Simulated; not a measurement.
Runs of the program on PbS. The structure is trigonal, space group R3m (No. 160). Conventional cell: a = 4.225 Å, b = 4.225 Å, c = 10.356 Å, α = 90.00°, β = 90.00°, γ = 120.00°. Pb (site symmetry 3m) is surrounded by 6 S at 2.96 to 3.02 Å. S (site symmetry 3m) is surrounded by 6 Pb at 2.96 to 3.02 Å. The cell is a database's computed one.

```tsv
task	level	potentials or basis	k mesh	cutoff (eV)	basis error allowed	mesh quality	gap on the mesh (eV)	pressure (GPa)	V0 of scaled cells (Å³/atom)	B0 (GPa)	largest force (eV/Å)
single point	PBE	all-electron PAW datasets made for the crystal	4 × 4 × 4	260	-	coarse	0.45	(b)	-	-	0.03
single point	HSE06	all-electron PAW datasets made for the crystal	4 × 4 × 4	290	-	coarse	(a)	-0.1	-	-	0.03
equation of state	PBEsol	all-electron LAPW, scalar-relativistic	8 × 8 × 8	-	0.001 eV/atom	not flagged	-	-	25.72	(d)	-
single point	PBE0	all-electron PAW datasets made for the crystal	4 × 4 × 4	290	-	coarse	1.51	-0.1	-	-	0.03
equation of state	r2SCAN	all-electron LAPW, scalar-relativistic	8 × 8 × 8	-	0.001 eV/atom	not flagged	-	-	26.68	58	-
band structure	PBEsol	all-electron LAPW, scalar-relativistic	8 × 8 × 8	179	0.001 eV/atom	not flagged	0.35	(c)	-	-	0.01
band structure	PBE	all-electron LAPW, scalar-relativistic	8 × 8 × 8	179	0.001 eV/atom	not flagged	0.45	0.9	-	-	0.02
```

Alike in all rows: no spin polarisation; cell as given; smearing fermi-dirac 0.05 eV.

Estimate the missing entries.

(a) 0.90; (b) 1.0; (c) -2.0; (d) 59.

Caveats: some runs use coarse meshes; spin-orbit coupling is left out, which as a rule narrows the gap of such compounds by several tenths of an eV (some runs); the cell was scaled at fixed shape and fractional positions, which overstates the stiffness of a crystal with free parameters, most of all of layers and chains (some runs).

A k mesh can miss the band edges, and the runs leave out spin-orbit coupling on Pb.

The runs don't all hold the same shells in valence.

Wall time of the runs with 2 atoms in the input: PBE single point, 2.8 s; PBEsol band structure, 16 s; PBE band structure, 17 s; HSE06 single point, 50 s; PBE0 single point, 51 s; PBEsol equation of state, 1.8 min; r2SCAN equation of state, 2.2 min. They ran on one thread of Intel Xeon Platinum 8488C (Sapphire Rapids). Each time covers all that its run computed. The hosts were shared, so the times are rough. The program was a development build.
